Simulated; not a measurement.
Wanted: the native input for a run.

| Property | Result |
| --- | --- |
| Task | density of states |
| Functional | PBEsol |
| Potentials or basis | built-in PAW |
| Cutoff | 420 eV (not typed: the program's choice for these potentials) |
| k mesh | 6 × 6 × 6 |
| Occupations | fermi-dirac, width 0.05 eV |
| Spin | no spin polarisation |

Crystal: LaTiO3.

```
CELL_PARAMETERS angstrom
3.92000 0.00000 0.00000
0.00000 3.92000 0.00000
0.00000 0.00000 3.92000
ATOMIC_POSITIONS crystal
La 0.00000 0.00000 0.00000
Ti 0.50000 0.50000 0.50000
O 0.50000 0.00000 0.50000
O 0.00000 0.50000 0.50000
O 0.50000 0.50000 0.00000
```

Measurements of this composition are mostly on another form, of space group No. 62.

The input as run:

input.yaml

```yaml
crystal:
  lattice:
    - [3.92, 0.0, 0.0]
    - [0.0, 3.92, 0.0]
    - [0.0, 0.0, 3.92]
  atoms:
    - { symbol: La, position: [0.0, 0.0, 0.0] }
    - { symbol: Ti, position: [0.5, 0.5, 0.5] }
    - { symbol: O, position: [0.5, 0.0, 0.5] }
    - { symbol: O, position: [0.0, 0.5, 0.5] }
    - { symbol: O, position: [0.5, 0.5, 0.0] }
hamiltonian:
  xc: pbesol
  pseudopotentials: { kind: paw }
kpoints:
  mp_grid: { grid: [6, 6, 6] }
scf:
  occupations: { method: fermi_dirac, width: 0.05 }
  n_extra_bands: 12
output:
  forces: true
  stress: true
  eigenvalues: true
  dos: { projected: false, de: 0.05, nscf_kmesh: { grid: [9, 9, 9] } }
  write_density: true
  write_potential: true
  elf: true
  volumetric_format: npy
```

Potentials or basis: built-in PAW.

The run is started by

```sh
$ dft run input.yaml --threads 2 --pin off --max-ram 5632MiB --backend cpu --events-out ev --progress --plain --runs-dir out
```

Results of the run:

| Item | Value |
| --- | --- |
| Pressure | -2.1 GPa |
| Band gap on the k mesh | none (metal or under the smearing width) |
| Density of states at the Fermi level | 2.12 states/eV per cell |

Caveat: the pressure holds a Pulay correction of +0.6 GPa for the finite cutoff; an odd number of electrons without spin polarisation forces a metal; a magnetic or distorted state may lie lower; semilocal functionals often make such compounds metallic where correlation or magnetic order opens a gap, which also shifts bond lengths; the PAW data sets come from PBE, with cores solved anew for the run's functional, which leaves a small shift of forces and pressure; the density of states is complete only up to the lowest level of the last band computed.

Run time: 4.3 s on 2 threads of Arm Neoverse N1, on a shared host, peak memory 0.37 GiB.
